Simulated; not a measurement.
La₂GeO₅, one structure, two calculations

Cell: a computed structure from the Materials Project (it need not be an observed phase), taken as it stands.

Space group P2_1/c (No. 14); a = 9.6081, b = 7.4727, c = 7.1014 Å, β = 107.41°.

| site | Wyckoff | site symmetry | x | y | z |
| --- | --- | --- | --- | --- | --- |
| La1 | 4e | 1 | 0.3825 | 0.6446 | 0.0836 |
| La3 | 4e | 1 | 0.9783 | 0.3752 | 0.7653 |
| Ge | 4e | 1 | 0.2980 | 0.4117 | 0.5402 |
| O13 | 4e | 1 | 0.5919 | 0.7727 | 0.4473 |
| O14 | 4e | 1 | 0.1102 | 0.1376 | 0.9903 |
| O16 | 4e | 1 | 0.8862 | 0.1212 | 0.5510 |
| O19 | 4e | 1 | 0.6307 | 0.0451 | 0.7501 |
| O22 | 4e | 1 | 0.2913 | 0.9236 | 0.8557 |

One atom of each set is listed.

First run. Level of theory: DFT, PBE, plane waves and PAW, scalar-relativistic, 420 eV cutoff, Γ-centred 3×3×4 k-points, Fermi–Dirac smearing 0.02 eV.

```tsv
site	V_zz (10²¹ V/m²)	η
La1	-12.70	0.65
La3	-13.66	0.62
Ge	6.68	0.83
O13	9.12	0.12
O14	7.50	0.20
O16	-0.61	0.07
O19	7.45	0.24
O22	7.04	0.03
```

Second run. The same atoms and settings, except that the gradients are read without the response of the frozen cores to their surroundings (frozen_core: stored), which the first run includes.

(1) What does the second run give?

Results:

(1) 

| site | V_zz | η | change of V_zz |
| --- | --- | --- | --- |
| La1 | -12.65 | 0.63 | +0.05 |
| La3 | -13.29 | 0.63 | +0.37 |
| Ge | 6.32 | 0.81 | -0.36 |
| O13 | 9.38 | 0.12 | +0.26 |
| O14 | 7.70 | 0.20 | +0.20 |
| O16 | -0.62 | 0.09 | -0.01 |
| O19 | 7.66 | 0.24 | +0.21 |
| O22 | 7.23 | 0.03 | +0.19 |

The largest change of V_zz is on La3, from -13.66 to -13.29. In per cent, |V_zz| changes by -3 to 0 on La, -5 on Ge, +2 to +3 on O (all sites that start above 0.5).

The largest force is 0.4 eV/Å, so the atoms aren't at the calculated equilibrium and relaxing them would move these values. Without spin–orbit coupling (the program notes it for La) the gradients can shift by some per cent, and by up to a factor of two, as the program warns.

Cost: of two timed runs behind this (inputs of 32 atoms), the shorter needed 2.7 min of wall time and the longer 2.8 min, on one thread of Arm Neoverse V2. Launch command: `dft run input.yaml --threads 1 --pin off --max-ram 3072MiB --backend cpu --events-out ev --progress --plain --runs-dir out`. The hosts were shared with other jobs. The program was a development build.
